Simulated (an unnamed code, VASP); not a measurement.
## One calculation of SnS, two programs

Contents of INCAR:

```
SYSTEM = SnS
  PREC = Accurate
  ENCUT = 520
  EDIFF = 1E-7
  ISMEAR = -1
  SIGMA = 0.05
  LREAL = .False.
  LASPH = .True.
  NELM = 100
  ALGO = Normal
  ISIF = 2
  LWAVE = .False.
  LCHARG = .False.
  GGA = PS
  NBANDS = 17
```

Contents of KPOINTS:

```
Automatic mesh
0
Gamma
  8 8 8
  0 0 0
```

File POSCAR:

```
SnS
1.0
    0.0000000000      2.9000000000      2.9000000000
    2.9000000000      0.0000000000      2.9000000000
    2.9000000000      2.9000000000      0.0000000000
Sn S
1 1
Direct
    0.5000000000      0.5000000000      0.5000000000
    0.0000000000      0.0000000000      0.0000000000
```

File input.yaml:

```yaml
crystal:
  lattice:
    - [0.0, 2.9, 2.9]
    - [2.9, 0.0, 2.9]
    - [2.9, 2.9, 0.0]
  atoms:
    - { symbol: Sn, position: [0.5, 0.5, 0.5] }
    - { symbol: S, position: [0.0, 0.0, 0.0] }
hamiltonian:
  xc: pbesol
  pseudopotentials: { kind: paw }
kpoints:
  mp_grid: { grid: [8, 8, 8] }
scf:
  occupations: { method: fermi_dirac, width: 0.05 }
output:
  forces: true
  stress: true
  eigenvalues: true
```

Measurements of this composition are mostly on another form, of space group No. 62.

Alike in both runs: task single point; functional PBEsol; k mesh 8 × 8 × 8; occupations fermi-dirac, width 0.05 eV; no spin polarisation.

|  | VASP | unnamed code |
| --- | --- | --- |
| version | VASP 6.6.1 | unnamed code |
| potentials or method | VASP PAW PBE potentials, release 64 (Sn_d, S) | unnamed-code PAW |
| plane-wave cutoff (eV) | 520 | 420 |
| valence electrons in the cell | 20 | 20 |

```csv
,VASP,unnamed code,unnamed code less VASP
gap on the k mesh at the Fermi level (eV),0.67,0.66,0.000
least direct gap on the mesh (eV),0.72,0.72,+0.001
pressure (GPa),-1.8,-1.8,0.00
```

Caveats: spin-orbit coupling is left out, which moves the levels of the heavy elements; the PAW data sets were made with another functional, which shifts forces and pressure a little (VASP); the PAW data sets come from PBE, with cores solved anew for the run's functional, which leaves a small shift of forces and pressure (unnamed code). A k mesh can miss the band edges.

Time and hardware:

- unnamed code: 1.5 s of wall time on 1 thread of an Intel Xeon at 2.3 GHz, started by `dft run input.yaml --threads 1 --pin off --max-ram 3584MiB --backend cpu --events-out ev --progress --plain --runs-dir out`.

Each run was timed once on a shared host, so it is rough. A time includes anything else that the run computed. The unnamed code was a development build. These times show the scale of the cost.
